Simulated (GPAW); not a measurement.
Set up this calculation in GPAW 26.7.0, as an ASE script.

```
Task                : single point
Functional          : vdW-DF-cx
Potentials or basis : GPAW PAW data sets (gpaw-data 1.2.1)
Cutoff              : 450 eV
Basis               : pw
k mesh              : 7 × 7 × 1
Occupations         : fermi-dirac, width 0.05 eV
Spin                : no spin polarisation
Maxiter             : 150
Dipole layer        : yes
```

The structure of In4Te3 lies in In4Te3.xyz:

```xyz
7
Lattice="3.6100000000 0.0000000000 0.0000000000 0.0000000000 3.6100000000 0.0000000000 0.0000000000 0.0000000000 25.8300000000" Properties=species:S:1:pos:R:3 pbc="T T T"
In     0.0000000000      0.0000000000      7.5000000000
Te     1.8050000000      1.8050000000      9.3050000000
In     0.0000000000      0.0000000000     11.1100000000
Te     1.8050000000      1.8050000000     12.9150000000
In     0.0000000000      0.0000000000     14.7200000000
Te     1.8050000000      1.8050000000     16.5250000000
In     0.0000000000      0.0000000000     18.3300000000
```

The cell isn't the ideal one: the (1 0 0) slab of InTe, cut from the database cell, not relaxed.

The input as run:

run.py

```python
import numpy as np
from ase.dft.bandgap import bandgap
from ase.io import read, write
from gpaw import GPAW, PW

atoms = read('In4Te3.xyz')
atoms.pbc = (True, True, False)

calc = GPAW(mode=PW(450),
            xc={'name': 'vdW-DF-cx', 'backend': 'libvdwxc'},
            kpts={'size': (7, 7, 1), 'gamma': True},
            occupations={'name': 'fermi-dirac', 'width': 0.05},
            nbands=55,
            convergence={'density': 1e-05, 'energy': 1e-05},
            maxiter=150,
            poissonsolver={'dipolelayer': 'xy'},
            txt='gpaw.txt')
atoms.calc = calc
energy = atoms.get_potential_energy()
forces = atoms.get_forces()
calc.write('gs.gpw')
write('result.traj', atoms)
print(f'Energy: {energy:.6f} eV')
print('Forces (eV/A):')
print(forces.round(4))
print('Fermi level:', round(calc.get_fermi_level(), 4), 'eV')
print(f'Gap: {bandgap(calc)[0]:.4f} eV, direct: {bandgap(calc, direct=True)[0]:.4f} eV')

v = calc.get_electrostatic_potential().mean(axis=(0, 1))
z = np.arange(len(v)) * atoms.cell[2, 2] / len(v)
ef = calc.get_fermi_level()
np.savetxt('planar.dat', np.c_[z, v], fmt='%.4f')
below, above = np.interp([1.5, atoms.cell[2, 2] - 1.5], z, v) - ef
print(f'Work functions: bottom {below:.4f} eV, top {above:.4f} eV')
print('Dipole moment:', *calc.get_dipole_moment().round(5), 'e A')
```

Potentials or basis: GPAW PAW data sets (gpaw-data 1.2.1), pw.

Command:

```bash
$ OMP_NUM_THREADS=1 python run.py
```

Results of the run:

- Largest force: 0.651 eV/Å
- Band gap on the k mesh: none (metal or under the smearing width)
- Dipole across the slab: 0.00 e·Å
- Work function of the upper face: 4.27 eV
- Work function of the lower face: 4.27 eV

Caveat: the PAW data sets were made with another functional, which shifts forces and pressure a little.

It took 78 s on 1 thread of Arm Neoverse V2 (shared host), peak memory 0.36 GiB.
